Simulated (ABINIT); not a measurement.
Wanted: the native input for an ABINIT 10.8.3 (patched build) run.

```
Task                                            : single point
Functional                                      : PBE
Potentials or basis                             : JTH PAW PBE v2.0
Cutoff                                          : 707 eV
k mesh                                          : 10 × 10 × 5
Occupations                                     : fermi-dirac, width 0.05 eV
Spin                                            : no spin polarisation
Fine-grid cutoff                                : 1306.15 eV
Exchange and correlation inside the PAW spheres : full angular mesh (pawxcdev 0, this build's default; the released program takes 1)
```

Crystal: CuO (Tenorite).

```
CELL_PARAMETERS angstrom
2.34185 -1.71130 0.00000
2.34185 1.71130 0.00000
-0.85003 0.00000 5.05787
ATOMIC_POSITIONS crystal
Cu 0.50631 0.99109 0.50005
Cu 0.99695 0.51187 0.00777
O 0.41258 0.58217 0.75430
O 0.57936 0.40935 0.25162
```

The cell isn't the ideal one: atoms moved at random, drawn with an rms of 0.05 Å.

The input as run:

run.abi

```
# Pseudopotentials
pp_dirpath "./"
pseudos "Cu.GGA_PBE-JTH.xml, O.GGA_PBE-JTH.xml"

# Structure
acell 5.4811209356 5.4811209356 9.692027348
rprim
     0.8073996500    -0.5900049196     0.0000000000
     0.8073996500     0.5900049196     0.0000000000
    -0.1657361228     0.0000000000     0.9861701362
ntypat 2
znucl 29 8
natom 4
typat 1 1 2 2
xred
     0.5063060000    -0.0089130000     0.5000460000
    -0.0030500000     0.5118650000     0.0077660000
     0.4125810000     0.5821750000     0.7543040000
     0.5793590000     0.4093460000     0.2516240000
chkprim 0
chksymtnons 0
tolsym 1.0e-6

# Plane-wave basis
ecut 26.0
pawecutdg 48.0

# k points
kptopt 1
ngkpt 10 10 5
nshiftk 1
shiftk 0.0 0.0 0.0

# Exchange and correlation
ixc 11

# Bands and occupations
nband 30
occopt 3
tsmear 0.00183747

# SCF cycle
nstep 100
tolvrs 1.0e-9

# Output
iomode 3
prtwf 0
prtden 0
prteig 0
prtebands 0
```

Potentials or basis: JTH PAW PBE v2.0.

Launch:

```sh
$ abinit run.abi > log 2>&1
```

It gave:

```json
{
  "Pressure": "5.3 GPa",
  "Largest force": "0.430 eV/Å",
  "Band gap on the k mesh": "none (metal or under the smearing width)",
  "Valence electrons inside the program's atomic spheres": "Cu 17.31; O 4.50, 4.52"
}
```

Caveat: the run has no spin polarisation; semilocal functionals often make such compounds metallic where correlation or magnetic order opens a gap, which also shifts bond lengths.

It took 12 min on 1 thread of Arm Neoverse V2, with other jobs on the host, peak memory 0.43 GiB.
